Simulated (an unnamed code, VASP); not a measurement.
## Cross-check of C31N (substitutional N in diamond) between VASP and the unnamed code

One calculation is typed for both programs; each brings its own data sets. How far apart do they land? Of the first pair: The structure shown is the start of the unnamed-code relaxation below; VASP solves that cell, so the two are compared at the walk's first step.

Method: plane waves, with VASP 6.6.1 beside it; PBE, in the unnamed code.

### 1. Starting point

The cell holds 32 atoms: 31 C and 1 N. Its edges and angles: a = 6.186 Å, b = 6.186 Å, c = 6.186 Å, α = 109.5°, β = 109.5°, γ = 109.5°. It derives from C (C (Fd-3m)). Nearest the centre at fractional (0.500, 0.500, 0.500): N32 at 0.31 Å, C31 at 1.54 Å, C25 at 1.54 Å, C26 at 1.55 Å, C22 at 1.55 Å, C11 at 2.51 Å, C2 at 2.51 Å, C12 at 2.51 Å. The cell carries charge +1.

### 2. The unnamed code: relaxation, PBE

The unnamed code runs on its default PAW (the set named soft_2) files.

The two programs are compared at the cell with which this relaxation starts, whose forces are those of its first step.

File input.yaml:

```yaml
crystal:
  lattice:
    - [-3.57176452, 3.57176452, 3.57176452]
    - [3.57176452, -3.57176452, 3.57176452]
    - [3.57176452, 3.57176452, -3.57176452]
  atoms:
    - { symbol: C, position: [-0.001311005, 6.3454e-05, 0.496609914] }
    - { symbol: C, position: [0.003012818, 0.249291093, 0.250573934] }
    - { symbol: C, position: [0.002300534, 0.503631916, 0.000773834] }
    - { symbol: C, position: [0.00052721, 0.751108376, 0.747441694] }
    - { symbol: C, position: [0.249736078, -0.00129775, 0.246446808] }
    - { symbol: C, position: [0.247315221, 0.248798537, -0.003667829] }
    - { symbol: C, position: [0.251848471, 0.503932468, 0.751567117] }
    - { symbol: C, position: [0.246558689, 0.748148556, 0.496641672] }
    - { symbol: C, position: [0.496071182, -0.001890858, -0.002335049] }
    - { symbol: C, position: [0.499717496, 0.248180975, 0.752109474] }
    - { symbol: "N", position: [0.448770352, 0.451187933, 0.448373368] }
    - { symbol: C, position: [0.499402391, 0.748259974, 0.252113356] }
    - { symbol: C, position: [0.748927474, -0.002119826, 0.746205415] }
    - { symbol: C, position: [0.751855067, 0.252070471, 0.498663513] }
    - { symbol: C, position: [0.751890004, 0.497932025, 0.249916265] }
    - { symbol: C, position: [0.752864756, 0.752440382, -0.000250772] }
    - { symbol: C, position: [-0.001033995, -0.003325695, 0.246895603] }
    - { symbol: C, position: [-0.001446654, 0.251486843, -0.002157795] }
    - { symbol: C, position: [0.001884736, 0.498131979, 0.751036354] }
    - { symbol: C, position: [-0.003212018, 0.748696757, 0.496626265] }
    - { symbol: C, position: [0.251203269, 0.002687404, 0.00366735] }
    - { symbol: C, position: [0.248981675, 0.249807442, 0.746486559] }
    - { symbol: C, position: [0.251737925, 0.503771549, 0.502810597] }
    - { symbol: C, position: [0.248967743, 0.747180749, 0.250958038] }
    - { symbol: C, position: [0.497034825, 0.000734089, 0.748784959] }
    - { symbol: C, position: [0.501053581, 0.25204749, 0.503800596] }
    - { symbol: C, position: [0.499900974, 0.503370717, 0.251306511] }
    - { symbol: C, position: [0.503644339, 0.753158379, 0.002166788] }
    - { symbol: C, position: [0.749524509, 0.001697163, 0.503047821] }
    - { symbol: C, position: [0.751521839, 0.248119573, 0.251525416] }
    - { symbol: C, position: [0.753204609, 0.503146037, 0.000897578] }
    - { symbol: C, position: [0.749118501, 0.751594698, 0.747737607] }
total_charge: 1
basis:
  ecutwfc: 420
  xc_grid: 2
hamiltonian:
  xc: pbe
kpoints:
  mp_grid: { grid: [1, 1, 1], shift: [0.25, 0.25, 0.25] }
scf:
  occupations: { method: fermi_dirac, width: 0.01 }
  max_iter: 120
relax:
  f_tol: 0.02
  max_steps: 80
  escape_saddle: false
output:
  forces: true
```

Command:

```
$ dft run input.yaml --threads 4 --pin off --max-ram 7536MiB --backend cpu --events-out ev --progress --plain --runs-dir out
```

Numbers of over 12 decimals in the logs are rounded to 6 here.

Output:

```text
The last accepted step is kept in <dir> (removed where the run ends without a failure and the disk answers)
Engine: dft, aarch64-unknown-linux-gnu
Pseudopotentials: kind: paw
Pseudopotential: C, paw, valence charge 4, recommended cutoff 420 eV (normal), C.paw
Pseudopotential: N, paw, valence charge 5, recommended cutoff 420 eV (normal), N.paw
Functional definition: PBE
  parameter kappa = 0.804
  parameter beta = 0.066725
  exchange = pbe_x(kappa = kappa, mu = beta*pi^2/3)
  correlation = pbe_c(beta = beta)
Crystal: 32 atoms, lattice volume = 182.267 Å³
Basis set: ecut = 420 eV, 3559 PW (Γ), exchange–correlation on 90×90×90 points (8 copies of the dense FFT grid, shifted against one another)
Bands: 96, of which v1, the nominal top of the filled ones, is band 64 counted from 1 (63 counted from 0)
Symmetry: 1 space group operations
Space group: P1 (ITA 1), of the structure as read, at distance tolerance 5.7e-5 Å
k-points: 1
Non-local potential: C, projectors of the file, l = 0: 2, l = 1: 2, l = 2: 1
Non-local potential: N, projectors of the file, l = 0: 2, l = 1: 2, l = 2: 1
PAW form: soft (Blöchl's): semilocal exchange-correlation on the pseudo side does not see the compensation charge
PAW one-centre angular grid: C, 110 points (default); XC on 64 Gauss nodes
PAW one-centre angular grid: N, 110 points (default); XC on 64 Gauss nodes
Initial density: superposition of atomic densities (neutral atoms scaled as one to the charged cell's electrons: chi_scale 0, normalization atom), corrected by the library's trained network
Initial wavefunctions: pseudopotential atomic-orbital guess
Functional: x = pbe(κ = 0.804, μ = 0.219515), c = pbe(β = 0.066725)
SCF iter   1: F=—  HF=-8168.508816 eV  |F-HF|=—  |Δ(HF+E_count)|=         —  Δρ=1.02e-2  dr2=2.17e-1  ethr=1.77e-3  ⟨swp⟩=6.0  Hψ=422  notcnv=0  defer=8
preconditioner: auto → Resta (q_TF=auto, 2.572 Å⁻¹)  ε∞=4.4  [insulator: Δε(μ)=4.007 eV  Ē_g=16.849 eV  σ=0.010 eV  W_gap=1.00  n_scr=54 (ndim 8)  ℏωp=31.1 eV  f_vac=0.000  D(μ)=0.00/eV (n_scr^D=0)  ε∞_Penn≈4.4]
SCF iter   2: F=—  HF=-8168.468103 eV  |F-HF|=—  |Δ(HF+E_count)|=   4.07e-2  Δρ=4.81e-3  dr2=5.59e-2  ethr=1.69e-4  ⟨swp⟩=2.0  Hψ=115  notcnv=0  defer=22
SCF iter   3: F=—  HF=-8168.454743 eV  |F-HF|=—  |Δ(HF+E_count)|=   1.34e-2  Δρ=8.43e-4  dr2=1.06e-3  ethr=4.36e-5  ⟨swp⟩=3.0  Hψ=120  notcnv=0  defer=28
SCF iter   4: F=—  HF=-8168.454930 eV  |F-HF|=—  |Δ(HF+E_count)|=   1.87e-4  Δρ=1.36e-4  dr2=3.17e-5  ethr=8.26e-7  ⟨swp⟩=2.0  Hψ=136  notcnv=0  defer=28
iter 5 did not close the SCF: its close was put off for the readings that it lacked (scf_convergence_deferred on its scf_iter line)
SCF iter   5: F=-8168.454933 eV  HF=-8168.454933 eV  |F-HF|=4.87e-8  |Δ(HF+E_count)|=   3.28e-6  Δρ=2.76e-5  dr2=1.00e-6  ethr=2.48e-8  ⟨swp⟩=3.0  Hψ=160  notcnv=0  defer=28
SCF iter   6: F=-8168.454933 eV  HF=-8168.454933 eV  |F-HF|=1.22e-8  |Δ(HF+E_count)|=   3.20e-7  Δρ=4.65e-6  dr2=2.32e-8  ethr=7.82e-10  ⟨swp⟩=1.0  Hψ=232  notcnv=0
SCF 1 converged in 6 iterations: F = -8168.454933 eV  dr2 = 2.32e-8
  greatest PAW one-centre occupation: 0.781 electrons in one spin orbital (limit 2), on the N atom at site 10 (counted from 0), in its partial waves of l = 0
relax step   1: F+E_penalty+E_count = -8168.45493318 eV  Δ(F+E_penalty+E_count) = +0.000e0 eV  max|allowed force component| = 5.607e0 eV/Å  Δτ_max = 0.0000 Å  (6 SCF iters, dr2 threshold 1.00e-5 eV, accepted)
[...]
relax step   3: F+E_penalty+E_count = -8170.33743669 eV  Δ(F+E_penalty+E_count) = -3.162e-1 eV  max|allowed force component| = 2.839e-1 eV/Å  Δτ_max = 0.1077 Å  (5 SCF iters, dr2 threshold 1.00e-4 eV, accepted)
[...]
relax step   4: F+E_penalty+E_count = -8170.35025222 eV  Δ(F+E_penalty+E_count) = -1.282e-2 eV  max|allowed force component| = 1.292e-1 eV/Å  Δτ_max = 0.0178 Å  (5 SCF iters, dr2 threshold 5.04e-6 eV, accepted)
[...]
relax step   5: F+E_penalty+E_count = -8170.35256170 eV  Δ(F+E_penalty+E_count) = -2.309e-3 eV  max|allowed force component| = 2.099e-3 eV/Å  Δτ_max = 0.0049 Å  (4 SCF iters, dr2 threshold 1.04e-6 eV, accepted)
[...]
relax step   6: F+E_penalty+E_count = -8170.35256193 eV  Δ(F+E_penalty+E_count) = -2.348e-7 eV  max|allowed force component| = 2.013e-3 eV/Å  Δτ_max = 0.0000 Å  (3 SCF iters, accepted)
SCF converged after 3 iterations
Free energy (F): -8170.352562 eV
Harris-Foulkes:  -8170.352562 eV  (|F-HF|=9.73e-9)
Internal energy: -8170.352562 eV  (E = F + TS)
E sigma→0 (E₀):  -8170.352562 eV
Fermi energy:    14.596176 eV
--- Per-component energies (eV) ---
  E_band       = 535.541188
  E_kinetic    = 2963.374306
  E_local      = -2044.227003  (includes V_loc(G=0)·N_el)
  E_nonlocal   = 863.778600
  E_hartree    = 453.530557
  E_xc         = -1554.230955
  E_vxc        = -1930.407966  (∫ρ·V_xc dr)
  E_paw        = -3201.756146  (= ΣΔE_a)
  E_vpaw       = -224.038495  (= ΣTr[D̂ρ^β])
  E_aug_tail   = 0.000367  (compensation charges beyond the density's cutoff)
  E_ewald      = -5650.822287
  E_smearing   = -0.000000  (= −TS)
  E_closure    = 0.000000  (closes the sum)
  E_deformation_potential = 21.405093  (in the stress; not in F)
  Σ components = -8170.352562   (vs F -8170.352562, Δ=0.00e0)
--- Forces (eV/Å), atoms counted from 1 ---
  atom   1  C      0.00020665     0.00030842    -0.00064530
  atom   2  C      0.00020427     0.00027403    -0.00010037
  atom   3  C      0.00043780    -0.00041952     0.00057991
  atom   4  C      0.00133954     0.00002180    -0.00000725
  atom   5  C     -0.00016152     0.00088810    -0.00059391
  atom   6  C     -0.00019647     0.00004343     0.00071826
  atom   7  C     -0.00052107    -0.00044937     0.00122897
  atom   8  C      0.00010283     0.00070614    -0.00109207
  atom   9  C     -0.00045046     0.00011737     0.00012242
  atom  10  C      0.00001451    -0.00088205     0.00130520
  atom  11  N     -0.00007133     0.00007768    -0.00019076
  atom  12  C     -0.00049406     0.00051458     0.00012071
  atom  13  C     -0.00012509     0.00169649     0.00002950
  atom  14  C      0.00180319    -0.00084277    -0.00078682
  atom  15  C      0.00112924    -0.00056790    -0.00073683
  atom  16  C     -0.00133146    -0.00064167     0.00096677
  atom  17  C      0.00077114     0.00093625    -0.00037142
  atom  18  C      0.00023326    -0.00094240     0.00036499
  atom  19  C     -0.00023665     0.00078074     0.00038171
  atom  20  C     -0.00073399    -0.00012826     0.00079459
  atom  21  C     -0.00041239     0.00005975     0.00033250
  atom  22  C      0.00008113    -0.00029884    -0.00069948
  atom  23  C     -0.00017172    -0.00146621    -0.00118605
  atom  24  C     -0.00008661    -0.00049602     0.00004036
  atom  25  C      0.00040602     0.00008089     0.00019308
  atom  26  C     -0.00159921     0.00004430    -0.00201295
  atom  27  C     -0.00108270    -0.00120354    -0.00034944
  atom  28  C      0.00078893     0.00070336    -0.00047365
  atom  29  C     -0.00034226    -0.00025913     0.00074900
  atom  30  C     -0.00058608    -0.00006991     0.00029053
  atom  31  C      0.00051070     0.00101114    -0.00012792
  atom  32  C      0.00057637     0.00040393     0.00116214
  max |Σ_I F_I| component: 6.43e-6 eV/Å
--- Relaxed structure (6 steps of the walk, 6 accepted, 0 SCFs on fresh bases) ---
  F+E_penalty+E_count = -8170.35256193 eV   max|allowed force component| = 2.013e-3 eV/Å
  atoms:
    - { symbol: C, position: [-0.00151239, -0.00118508, 0.498022] }
    - { symbol: C, position: [-0.000941254, 0.248206, 0.247415] }
    - { symbol: C, position: [-0.00151518, 0.498809, -0.00197706] }
    - { symbol: C, position: [-0.00208697, 0.747629, 0.746840] }
    - { symbol: C, position: [0.247879, -0.00060994, 0.247414] }
    - { symbol: C, position: [0.247877, 0.248204, -0.0014028] }
    - { symbol: C, position: [0.249664, 0.498812, 0.748636] }
    - { symbol: C, position: [0.249667, 0.749426, 0.498022] }
    - { symbol: C, position: [0.498484, -0.00118581, -0.00197606] }
    - { symbol: C, position: [0.498486, 0.249990, 0.748635] }
    - { symbol: N, position: [0.498492, 0.498818, 0.498029] }
    - { symbol: C, position: [0.498484, 0.749424, 0.249203] }
    - { symbol: C, position: [0.747301, -0.00175875, 0.746840] }
    - { symbol: C, position: [0.749101, 0.249990, 0.498021] }
    - { symbol: C, position: [0.749100, 0.498813, 0.249202] }
    - { symbol: C, position: [0.747304, 0.747634, -0.00254251] }
    - { symbol: C, position: [-0.00149439, -0.00116542, 0.247843] }
    - { symbol: C, position: [-0.00149235, 0.248635, -0.00195378] }
    - { symbol: C, position: [-0.00153753, 0.498810, 0.747825] }
    - { symbol: C, position: [-0.00153502, 0.748617, 0.498025] }
    - { symbol: C, position: [0.248308, -0.00116622, -0.00195549] }
    - { symbol: C, position: [0.248686, 0.249011, 0.748202] }
    - { symbol: C, position: [0.246590, 0.498819, 0.498030] }
    - { symbol: C, position: [0.248684, 0.748991, 0.248221] }
    - { symbol: C, position: [0.498484, -0.00120854, 0.747825] }
    - { symbol: C, position: [0.498495, 0.246921, 0.498029] }
    - { symbol: C, position: [0.498493, 0.498819, 0.246126] }
    - { symbol: C, position: [0.498484, 0.748617, -0.00199942] }
    - { symbol: C, position: [0.748288, -0.00120879, 0.498024] }
    - { symbol: C, position: [0.748664, 0.249011, 0.248221] }
    - { symbol: C, position: [0.748287, 0.498811, -0.00200037] }
    - { symbol: C, position: [0.750386, 0.750713, 0.749927] }
```

Wall time 3.8 s (4 threads of Arm Neoverse V2, shared host); peak memory 0.39 GiB.

Reading the cycles: dr2 is the Hartree energy of the density residual (eV), the measure of convergence; HF is the Harris–Foulkes estimate of the energy, which meets the free energy F at convergence.

### 3. VASP: single point, PBE, start cell, pair 1

The same cell, functional, mesh and smearing now go to VASP, with its own data sets.

Lines of VASP's logs that name or quote its potential files are left out.

File INCAR:

```
SYSTEM = C31N
PREC = Accurate
ENCUT = 520
EDIFF = 1E-06
NELM = 120
ISMEAR = -1
SIGMA = 0.01
LREAL = Auto
ALGO = Normal
GGA = PE
NELECT = 128
NBANDS = 88
LORBIT = 11
LWAVE = .FALSE.
LCHARG = .FALSE.
ISIF = 2
ISYM = 0
LASPH = .TRUE.
GGA_COMPAT = .FALSE.
EFERMI = MIDGAP
```

File POSCAR:

```
C31N
1.0
   -3.5717645206      3.5717645206      3.5717645206
    3.5717645206     -3.5717645206      3.5717645206
    3.5717645206      3.5717645206     -3.5717645206
C N
31 1
Direct
    0.9986888833      0.0000634140      0.4966098660
    0.0030127966      0.2492910702      0.2505739096
    0.0023005436      0.5036320255      0.0007738472
    0.0005273304      0.7511084464      0.7474417713
    0.2497360884      0.9987021821      0.2464468178
    0.2473151561      0.2487984566      0.9963320650
    0.2518484897      0.5039324372      0.7515670433
    0.2465586673      0.7481485648      0.4966416430
    0.4960711967      0.9981091979      0.9976650196
    0.4997174337      0.2481809747      0.7521094922
    0.4994024633      0.7482599943      0.2521133448
    0.7489274516      0.9978801794      0.7462054076
    0.7518551362      0.2520705088      0.4986636128
    0.7518899929      0.4979320416      0.2499162514
    0.7528647212      0.7524404211      0.9997492836
    0.9989659173      0.9966743328      0.2468956156
    0.9985533761      0.2514869037      0.9978422430
    0.0018847827      0.4981319428      0.7510363532
    0.9967880021      0.7486967533      0.4966262445
    0.2512032904      0.0026874672      0.0036673750
    0.2489816993      0.2498074817      0.7464866412
    0.2517379001      0.5037715923      0.5028105827
    0.2489677007      0.7471808359      0.2509580334
    0.4970348660      0.0007340909      0.7487849450
    0.5010536080      0.2520475510      0.5038005696
    0.4999010964      0.5033708100      0.2513066006
    0.5036443443      0.7531584136      0.0021668562
    0.7495246354      0.0016972004      0.5030478604
    0.7515218275      0.2481195204      0.2515254001
    0.7532046092      0.5031461312      0.0008975956
    0.7491185336      0.7515947607      0.7477375635
    0.4487703461      0.4511879187      0.4483733434
```

File KPOINTS:

```
Points of the shifted mesh
1
Reciprocal
 0.2500000000  0.2500000000  0.2500000000 1
```

Potentials, in the order of the species: C and N (PBE family, release 64).

Command:

```
$ mpirun -np 4 vasp_std
```

Output:

```text
[banner, memory and clock lines left out]
running    4 mpi-ranks, on    1 nodes
[...]
LDA part: xc-table for (Slater+PW92), standard interpolation
 POSCAR, INCAR and KPOINTS ok, starting setup
[...]
entering main loop
       N       E                     dE             d eps       ncg     rms          rms(c)
DAV:   1     0.375402261489E+03    0.37540E+03   -0.68195E+04   176   0.143E+03
DAV:   2    -0.272394262540E+03   -0.64780E+03   -0.60326E+03   216   0.282E+02
DAV:   3    -0.305401133091E+03   -0.33007E+02   -0.32661E+02   216   0.600E+01
DAV:   4    -0.305948432256E+03   -0.54730E+00   -0.54414E+00   216   0.796E+00
DAV:   5    -0.305964306117E+03   -0.15874E-01   -0.15859E-01   192   0.122E+00BRMIX: very serious problems
 the old and the new charge density differ
 old charge density:   129.00000 new  128.00000
    0.221E+01
DAV:   6    -0.298465959115E+03    0.74983E+01   -0.57619E+00   208   0.929E+00    0.131E+01
DAV:   7    -0.296074750679E+03    0.23912E+01   -0.71076E+00   184   0.877E+00    0.364E+00
DAV:   8    -0.296088905263E+03   -0.14155E-01   -0.25896E-01   208   0.206E+00    0.164E+00
DAV:   9    -0.296098077236E+03   -0.91720E-02   -0.58765E-02   208   0.884E-01    0.377E-01
DAV:  10    -0.296097056040E+03    0.10212E-02   -0.77324E-03   232   0.422E-01    0.170E-01
DAV:  11    -0.296097348118E+03   -0.29208E-03   -0.23690E-03   200   0.173E-01    0.553E-02
DAV:  12    -0.296097371827E+03   -0.23709E-04   -0.10398E-04   216   0.375E-02    0.255E-02
DAV:  13    -0.296097394210E+03   -0.22383E-04   -0.28358E-05   192   0.214E-02    0.829E-03
DAV:  14    -0.296097394741E+03   -0.53144E-06   -0.30905E-06   192   0.627E-03
   1 F= -.29609739E+03 E0= -.29609739E+03  d E =0.000000E+00
```

From OUTCAR (step 3):

```text
  Total      -12.8078290    -12.9765818    -12.8810061      1.1546447      0.6377320      0.6961264
  in kB     -112.5842540   -114.0676364   -113.2275003     10.1496368      5.6058352      6.1191379
  external PRESSURE =    -113.2931302 kB  Pullay stress =       0.0000000 kB

 POSITION                                       TOTAL-FORCE (eV/Angst)
 -----------------------------------------------------------------------------------
     -1.79308      5.34063      1.79353         0.036501      0.209762     -0.304090
      1.77464      0.01534      0.00618         0.589956     -1.358774     -0.887061
      1.79340     -1.78787      1.80431        -0.517082      0.060041     -0.797749
      5.35058     -0.01121      0.01498        -0.142586     -0.346240     -1.221085
      3.55538     -1.79488      3.57888         0.143512      1.198706     -1.168456
      3.56396      3.55337     -1.78666        -0.154510     -0.434432      0.608633
      3.58481      1.78404      0.01505        -0.797667      1.021842      0.034531
      3.56545     -0.01767      1.77897         0.279699      0.572100      0.737940
      5.35659      1.77026      1.77344         0.250128      0.769564      0.559388
      1.78793      3.58479     -0.01504         0.766091     -0.946778      1.196619
      1.78935      0.01163      3.55587         0.784796     -0.145230      0.592744
      3.55447      1.77607      3.57392         0.585152     -0.392864     -0.764763
     -0.00400      3.56622      1.80468         0.697690      0.282343     -0.468290
     -0.01444      1.79972      3.57143         0.758530     -0.107330     -0.217406
[...]
-----------------------------------------------------------------------------------
    total drift:                               -0.005954     -0.025276      0.043981

  FREE ENERGIE OF THE ION-ELECTRON SYSTEM (eV)
  ---------------------------------------------------
  free  energy   TOTEN  =      -296.0973947414 eV

  energy  without entropy=     -296.0973947414  energy(sigma->0) =     -296.09739474

[... 3 further parts left out ...]
[key lines of the parts left out:]
E-fermi :  10.1421
```

The run ends at a pressure of -11.33 GPa, with forces up to 9.1 eV/Å.

### 4. Side by side

Known differences besides the potentials themselves: the cutoff is 420 eV in the unnamed code and 520 eV in VASP (PREC = Accurate, projectors in real space). Total energies have different zeros and are not compared.

Forces on 8 of the 32 atoms, those with the largest forces and the largest differences (eV/Å; atoms numbered as in POSCAR):

| atom | unnamed code x, y, z | VASP x, y, z |
| --- | --- | --- |
| C2 | 0.594, -1.363, -0.889 | 0.590, -1.359, -0.887 |
| C5 | 0.147, 1.194, -1.167 | 0.144, 1.199, -1.168 |
| C10 | 0.762, -0.955, 1.200 | 0.766, -0.947, 1.197 |
| C22 | -1.323, -1.928, -1.925 | -1.302, -1.926, -1.924 |
| C25 | -2.420, -1.273, -1.281 | -2.415, -1.255, -1.283 |
| C26 | -2.821, -1.350, -1.043 | -2.824, -1.352, -1.024 |
| C31 | 0.419, 1.321, 0.765 | 0.403, 1.307, 0.757 |
| N32 | 5.277, 5.607, 4.759 | 5.281, 5.620, 4.760 |

The forces differ by 5.9 meV/Å r.m.s., which is 0.5 % of the r.m.s. force of 1.236 eV/Å (both taken over all components). The cell carries a charge of +1 e against a uniform background, so its pressure also hangs on how the neutralising background is counted, and in a defect's cell a gap may be the spacing between its levels.

(Continued in part 2 of 2.)

[Lines on the potential files, build, host, timing and source positions are cut from VASP's logs without a mark.]

[Logs are printed without paths, hosts, clocks, repeated set-up lines and the standing remarks that a program may print on its own settings, such as how far it seeks lower states.]

[Hosts, paths, dates, database ids (printed as entryN), source tags and the programs' standing remarks are cut or masked in the printed files.]

[VASP runs that did not converge can be left out without a line of their own.]
